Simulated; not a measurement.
BN: from supercell energies to defect levels (O interstitial)

Theory: DFT PBE+D3(BJ), scalar-relativistic, plane waves, PAW. (420 eV cutoff, 2×2×2 k-mesh, shifted by half a step, Gaussian smearing of 0.01 eV, collinear spin in charge -1 alone)

Host crystal, relaxed:

```cif
data_structure
_symmetry_space_group_name_H-M 'P 1'
_symmetry_Int_Tables_number 1
_cell_length_a 3.9820
_cell_length_b 2.5052
_cell_length_c 3.5671
_cell_angle_alpha 79.867
_cell_angle_beta 38.267
_cell_angle_gamma 61.866
_cell_volume 18.16
loop_
_atom_site_label
_atom_site_type_symbol
_atom_site_fract_x
_atom_site_fract_y
_atom_site_fract_z
_atom_site_occupancy
B1 B 0.00011 0.00011 0.99989 1
N1 N 0.66659 0.66659 0.33341 1
```

The O interstitial was set at (0.562, 0.083, 0.875) of the host cell, in a supercell of 24 sites (218 Å³), relaxed at fixed cell in each charge q, from a start with the atoms near it displaced at random. In charges 0, -2, -1 some atom moved by up to 1.4 Å, so the relaxed defect can differ in kind from the start: near the site, 1 N at 2.00 Å, 1 N at 2.01 Å, 1 B at 2.02 Å, 1 B at 2.03 Å, 1 B at 2.04 Å, 1 N at 2.07 Å, 1 N at 2.09 Å, 1 B at 2.10 Å became 1 B at 1.48 Å, 1 N at 1.53 Å (charge 0); 2 B at 1.42 Å (charge -2); 2 B at 1.52 Å, 2 N at 2.14 Å, 2 N at 2.49 Å, 2 N at 2.54 Å (charge -1). The host's Kohn–Sham gap is 3.54 eV and its static dielectric constant 5.4 (mean). For each charge: the supercell's free energy over the neutral one with q electrons exchanged at the valence band top, F(q) − F(0) + qE_v; the image-charge term; and the term that aligns the potential far from the defect with the host's.

```csv
q,F(q) − F(0) + qE_v (eV),image charge (eV),alignment (eV)
0,0.000,0.000,0.000
-1,1.428,0.686,-0.580
-2,2.642,2.744,-1.368
```

Task: Add the terms and find the levels between neighbouring charges, ε(q/q′) = [A(q′) − A(q)]/(q − q′), with and without the two corrections.

Result: A(q): 0.000 eV for 0, 1.534 eV for -1, 4.017 eV for -2.
```tsv
level	corrected (eV over E_v)	uncorrected (eV)
(0/-1)	1.53	1.43
(-1/-2)	2.48	1.21
```

As a check, a point charge in a simple cubic cell of this volume has q²αe²/(2εL) = 0.634 q² eV (e² = 14.40 eV Å, α = 2.837, L = 6.02 Å); the shape of the real cell and the anisotropy of ε can change it somewhat. The term grows as q², so it pushes donor levels down and acceptor levels up. The program doubts the alignment for q = -1, -2, so levels beside it are uncertain by about that term.

Task: Which of these charges is lowest with the Fermi level at the valence band top, at mid-gap and at the conduction band bottom?

Result: The line A(q) + qE_F that lies lowest gives the charge: 0 at E_F = 0.00 eV, -1 at E_F = 1.77 eV, -2 at E_F = 3.54 eV. Charges beyond those computed could lie lower near the band edges.

Task: The neutral defect forms at 1.61 eV with atoms taken from and returned to the elements. What are the formation energies at those three Fermi levels, and what share of sites would hold the defect at 1200 K with E_F at mid-gap, if the host still stood at that temperature?

Result: E_f = E_f(0) + A(q) + qE_F = 1.61, 1.37, -1.46 eV. In the dilute limit the share is exp(−E_f/k_BT) = exp(−1.370/0.1034) = 1.8×10⁻⁶, leaving out degeneracy and vibrational entropy. A negative value marks a Fermi level that can't be reached at these chemical potentials: the defect would form first and pull it back. This is the O-rich limit; a poorer supply of O, or a competing compound of it, raises E_f. The small cell and the narrow Kohn–Sham gap leave errors of tenths of an eV or more, which change the share by orders of magnitude.

This form isn't the usual stable structure of the compound.

Wall-clock times, where recorded: PBE+D3(BJ) single point (24 atoms), 1.3 s on 4 threads of Arm Neoverse V2; PBE+D3(BJ) relaxation (3 runs, 25 atoms), 17 to 60 s each on 4 threads of Arm Neoverse V1. Launch command: `dft run input.yaml --threads 4 --pin off --max-ram 10240MiB --backend cpu --events-out ev --progress --plain --runs-dir out`. The times give a sense of scale, and aren't a controlled comparison. The machines were shared, and the program was a development build.
